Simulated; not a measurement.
**Z2 indices of SnS — the program, plane waves and PAW**

Space group Cmcm (No. 63), 4 atoms in the cell of the first input below: a = 6.259 Å, b = 6.259 Å, c = 4.100 Å, α = 90.00°, β = 90.00°, γ = 141.75°.

The structure is a measured one, not always of the ambient phase, with its volume kept and shape and atoms relaxed (pressure -2.3 GPa with this functional, without spin–orbit coupling). Functional: PBEsol.

Input:

```yaml
crystal:
  lattice:
    - [2.0507038709, -5.9135610666, 0.0]
    - [2.0507038709, 5.9135610666, 0.0]
    - [0.0, 0.0, 4.1004661894]
  atoms:
    - { symbol: Sn, position: [0.8711456442, 0.1288543558, 0.25] }
    - { symbol: Sn, position: [0.1288543558, 0.8711456442, 0.75] }
    - { symbol: S, position: [0.6522803559, 0.3477196441, 0.25] }
    - { symbol: S, position: [0.3477196441, 0.6522803559, 0.75] }
basis:
  ecutwfc: 420
  ecutrho_ratio: 4
kpoints:
  mp_grid: { grid: [6, 6, 6] }
hamiltonian:
  xc: pbesol
scf:
  occupations: { method: gaussian, width: 0.05 }
output:
  forces: true
  stress: true
  eigenvalues: true
  populations: true
  topological_invariants: true
magnetization:
  noncollinear: true
  spin_orbit: true
```

```bash
dft run input.yaml --threads 8 --pin off --max-ram 15360MiB --backend cpu --events-out ev --progress --plain --runs-dir out
```

Time: 93 s on 8 threads of Arm Neoverse V1 (shared host), peak memory 2.1 GiB.

Without spin–orbit coupling the gap on a 10×10×8 mesh is 0.25 eV. With it, in a separate run (self-consistent on 8×8×6, bands on 12×12×10), a gap of 0.24 eV parts the filled from the empty bands, against 0.30 eV on its self-consistent mesh (a gap on a mesh is an upper bound, as the edges may lie between its points, so gaps on unlike meshes don't measure the coupling's effect alone). The indices are those of the lowest 40 bands, and their direct separation from the next band is open.

Odd-parity bands among them at the eight time-reversal-invariant momenta (inversion centre at 0.000 0.000 0.000):

```csv
k,odd bands
0.0 0.0 0.0,20
0.0 0.0 0.5,20
0.0 0.5 0.0,20
0.0 0.5 0.5,20
0.5 0.0 0.0,20
0.5 0.0 0.5,20
0.5 0.5 0.0,20
0.5 0.5 0.5,20
```

Q: What are the Z2 indices by the rule of Fu and Kane?

A: Each Kramers pair counts once, so δ = (−1)^(odd bands / 2): +, +, +, +, +, +, +, +. The product of all eight gives ν0, the products over the planes k_i = 1/2 the weak indices: (0;000). The Wilson-loop planes give (0;000).

Q: The cell is scaled in volume by 0.96 and 1.05 with the atoms carried along. Do the indices change?

A: No.

| volume ratio | pressure with spin–orbit coupling (GPa) | smallest direct separation sampled (eV) | at k | separation | Z2 |
| --- | --- | --- | --- | --- | --- |
| 0.96 | 0.0 | 0.572 | -0.50 -0.50 0.33 | open | (0;000) |
| 1.00 | -2.3 | 0.599 | -0.50 -0.50 0.33 | open | (0;000) |
| 1.05 | -4.6 | 0.663 | -0.50 -0.50 0.33 | open | (0;000) |

Caveats: Kohn–Sham gaps are too small; Z2 indices don't see topology that rests on crystal symmetry, and an even number of inversions cancels; atoms feel forces of up to 0.26 eV/Å at volume ratio 0.96; atoms feel forces of up to 0.34 eV/Å at volume ratio 1.05; the cell shown stands at -2.3 GPa, so it isn't this functional's equilibrium.

SnS in this structure is a trivial insulator in the Z2 sense, and the parity count has a simple chemical reading. Inversion exchanges the two Sn atoms and likewise the two S atoms, so each filled atomic shell gives equally many even and odd combinations at every invariant momentum. Filled Sn 4d and 5s and S 3s and 3p shells thus account for the uniform 20 odd bands, as expected for Sn(II) sulfide with its lone pair and nominally empty Sn 5p shell. Spin–orbit coupling on Sn leaves this pattern intact.

The smallest sampled direct separation, 0.599 eV, is well above the 0.24 eV between filled and empty bands, which suggests an indirect gap. The separation grows with volume in all three rows, probably because weaker orbital overlap narrows the valence and conduction bands. Compression therefore works towards a band closing, but none is reached in the range sampled. The open direct separation secures the indices at the scaled volumes, but not that the material remains insulating there.
